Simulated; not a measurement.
# Settings compared: NaCl

input.yaml:

```yaml
crystal:
  lattice:
    - [0.0, 2.863896, 2.863896]
    - [2.863896, 0.0, 2.863896]
    - [2.863896, 2.863896, 0.0]
  atoms:
    - { symbol: Na, position: [0.0, 0.0, 0.0] }
    - { symbol: Cl, position: [0.5, 0.5, 0.5] }
  symmetry: { tolerance: 0.0003 }
kpoints:
  mp_grid: { grid: [5, 5, 5], shift: [0, 0, 0] }
magnetization:
  spin_polarized: false
scf:
  occupations: { method: fermi_dirac }
hamiltonian:
  pseudopotentials: { kind: paw }
  xc: r2scan
basis:
  ecutwfc: 500
output:
  forces: true
  stress: true
  eigenvalues: true
```

Launch command:

```bash
dft run input.yaml --threads 1 --pin off --max-ram 2560MiB --backend cpu --events-out ev --progress --plain --runs-dir out
```

Origin of the cell: a database entry, scaled a little.

The smearing width isn't typed, so it takes its default of 0.1 eV.

Output of this run (shortened):

```
Pseudopotentials: kind: paw
Pseudopotential: Na, paw, valence charge 9, recommended cutoff 500 eV (meta_gga), Na.paw
Pseudopotential: Cl, paw, valence charge 7, recommended cutoff 500 eV (meta_gga), Cl.paw
Functional definition: r2SCAN
  exchange = r2scan_x(k0 = k0, k1 = k1, a1 = a1)
  correlation = r2scan_c
Crystal: 2 atoms, lattice volume = 46.979 Å³
Basis set: ecut = 500 eV, 1243 PW (Γ), exchange–correlation on 120×120×120 points (64 copies of the dense FFT grid, shifted against one another)
Bands: 12, of which v1, the nominal top of the filled ones, is band 8 counted from 1 (7 counted from 0)
Symmetry: 48 space group operations
Space group: Fm-3m (ITA 225), of the structure as read, at distance tolerance 1.1e-3 Å
[… 7 lines left out …]
Initial density: superposition of atomic densities (neutral atoms: chi_scale 0, normalization atom), corrected by the library's trained network
Functional: x = r2scan, c = r2scan; τ floored in thin density (d = 2e-4 eV/Å³)
SCF iter   1: F=—  HF=-2576.304588 eV  Δρ=6.98e-3  dr2=1.03e-2  dr2_τ=1.55e-3
SCF iter   2: F=—  HF=-2576.312894 eV  Δρ=1.90e-3  dr2=8.69e-4  dr2_τ=2.14e-4
SCF iter   3: F=—  HF=-2576.313049 eV  Δρ=6.06e-4  dr2=1.06e-4  dr2_τ=1.76e-5
SCF iter   4: F=—  HF=-2576.313060 eV  Δρ=2.56e-4  dr2=1.17e-5  dr2_τ=1.77e-6
SCF iter   5: F=—  HF=-2576.313066 eV  Δρ=1.40e-5  dr2=6.08e-8  dr2_τ=1.05e-8
SCF iter   6: F=-2576.313066 eV  HF=-2576.313066 eV  Δρ=2.99e-6  dr2=5.62e-9  dr2_τ=3.04e-10
SCF 1 converged in 6 iterations: F = -2576.313066 eV  dr2 = 5.62e-9
SCF converged after 6 iterations
Free energy (F): -2576.313066 eV
Harris-Foulkes:  -2576.313066 eV  (|F-HF|=3.40e-9)
Internal energy: -2576.313066 eV  (E = F + TS)
E sigma→0 (E₀):  -2576.313066 eV
Fermi energy:    3.336463 eV
--- Per-component energies (eV) ---
  E_band       = -256.099503
  E_kinetic    = 282.161469
  E_local      = -1554.243632  (includes V_loc(G=0)·N_el)
  E_nonlocal   = 144.101471
  E_hartree    = 549.477109
  E_xc         = -141.485179
  E_vxc        = -191.008686  (∫ρ·V_xc dr)
  E_paw        = -934.356788  (= ΣΔE_a)
  E_vpaw       = -48.328611  (= ΣTr[D̂ρ^β])
  E_aug_tail   = 0.000032  (compensation charges beyond the density's cutoff)
  E_vtau       = 12.265272  (kinetic-family band-sum trace: ∫τ·v_τ [+ j·A + Jᵃ·Aᵃ] dr)
  E_ewald      = -921.804874
  E_core_change = -0.162674  (= ΣΔE_core)
  E_smearing   = -0.000000  (= −TS)
  Σ components = -2576.313066   (vs F -2576.313066, Δ=0.00e0)
--- Forces (eV/Å), atoms counted from 1 ---
  atom   1  Na    -0.000000    -0.000000    -0.000000
  atom   2  Cl     0.000000    -0.000000     0.000000
  max |Σ_I F_I| component: 0.0 eV/Å
--- Stress (GPa, compression-positive) ---
       -1.499949      -0.000000      -0.000000
       -0.000000      -1.499949       0.000000
        0.000000       0.000000      -1.499949
  P = ⅓ Tr σ = -1.4999 GPa (-14.999 kbar)
```

The same input was run again with these changes:

1. `scf.mixing.algorithm` default → anderson; `scf.mixing.beta` default → 0.3; `scf.mixing.ndim` default → 16; `scf.initial_density.chi_scale` default → 0.1
2. `scf.convergence.dr2_threshold` default → 0.0001
3. `scf.convergence.dr2_threshold` default → 1.0e-06
4. `scf.convergence.dr2_threshold` default → 1.0e-20; `scf.max_iter` default → 100

```json
{"run": "base", "end": "converged", "SCF iterations": "6", "P (GPa)": "-1.50", "max force component (eV/Å)": "0.000", "gap on mesh (eV)": "5.71", "moment (μB)": "–", "ΔE(σ→0) (meV/atom)": "0"}
{"run": "1", "end": "converged", "SCF iterations": "9", "P (GPa)": "-1.50", "max force component (eV/Å)": "0.000", "gap on mesh (eV)": "5.71", "moment (μB)": "–", "ΔE(σ→0) (meV/atom)": "0.00"}
{"run": "2", "end": "converged", "SCF iterations": "6", "P (GPa)": "-1.50", "max force component (eV/Å)": "0.000", "gap on mesh (eV)": "5.71", "moment (μB)": "–", "ΔE(σ→0) (meV/atom)": "0.00"}
{"run": "3", "end": "converged", "SCF iterations": "6", "P (GPa)": "-1.50", "max force component (eV/Å)": "0.000", "gap on mesh (eV)": "5.71", "moment (μB)": "–", "ΔE(σ→0) (meV/atom)": "0.00"}
{"run": "4", "end": "converged", "SCF iterations": "12", "P (GPa)": "-1.50", "max force component (eV/Å)": "0.000", "gap on mesh (eV)": "5.71", "moment (μB)": "–", "ΔE(σ→0) (meV/atom)": "0.00"}
```

Energies are compared only where functional, datasets, charge and starting cell are the same.

Run 2: the SCF threshold is loose for forces.
Run 3: the SCF threshold is loose for forces.

The base run took 2 s of wall time on 1 CPU thread(s) of a shared host, from the program's own first density.
